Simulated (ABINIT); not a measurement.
Here is an ABINIT 10.8.3 (patched build) calculation.

The input run.abi:

```
# Datasets: one volume each
ndtset 7
scalecart1 3*0.9795861087
scalecart2 3*0.9864848297
scalecart3 3*0.9932883884
scalecart4 3*1.0000000000
scalecart5 3*1.0066227096
scalecart6 3*1.0131594038
scalecart7 3*1.0196128224

# Pseudopotentials
pp_dirpath "./"
pseudos "Fe.GGA_PBE-JTH.xml, Si.GGA_PBE-JTH.xml"

# Structure
acell 5.0720249185 5.0720249185 9.6905155671
rprim
     1.0000000000     0.0000000000     0.0000000000
     0.0000000000     1.0000000000     0.0000000000
     0.0000000000     0.0000000000     1.0000000000
ntypat 2
znucl 26 14
natom 3
typat 1 2 2
xred
     0.0000000000     0.0000000000     0.0000000000
     0.5000000000     0.5000000000     0.7300000000
     0.5000000000     0.5000000000     0.2700000000

# Plane-wave basis
ecut 707.496042 eV
pawecutdg 48.0
pawxcdev 0

# k points
kptopt 1
ngkpt 10 10 5
nshiftk 1
shiftk 0.0 0.0 0.0

# Exchange and correlation
ixc -116133

# Bands and occupations
nband 17
occopt 3
tsmear 0.05 eV

# Spin
nsppol 2
spinat
     0.0000000000     0.0000000000     3.0000000000
     0.0000000000     0.0000000000     0.0000000000
     0.0000000000     0.0000000000     0.0000000000

# SCF cycle
nstep 100
tolvrs 1.0e-9

# Output
iomode 3
prtwf 0
prtden 0
prteig 0
prtebands 0
enunit 1
```

Potentials or basis: JTH PAW PBE v2.0.

Run with:

```sh
$ mpirun --bind-to none -np 4 abinit run.abi > log 2>&1
```

Task: Estimate the pressure derivative of the bulk modulus.

Result: 4.7.

Task: What does it give for the bulk modulus at fixed shape and positions?

Result: 204 GPa.

Energy against volume, from the lowest point:
```tsv
volume (Å³/atom)	energy (meV/atom)
11.575	22.02
11.821	7.42
12.068	0.35
12.314	0.00
12.560	5.69
12.806	16.76
13.053	32.53
```

Caveat: pressures at fixed basis lie under the slope of the energies; the cell was scaled at fixed shape and fractional positions, which overstates the stiffness of a crystal with free parameters, most of all of layers and chains; the PAW data sets were made with another functional, which shifts forces and pressure a little.

Cost: the PBEsol equation of state behind this (3 atoms in its input) took 18 min of wall time on 4 MPI ranks of Arm Neoverse N1. The host was shared, so the time is rough.
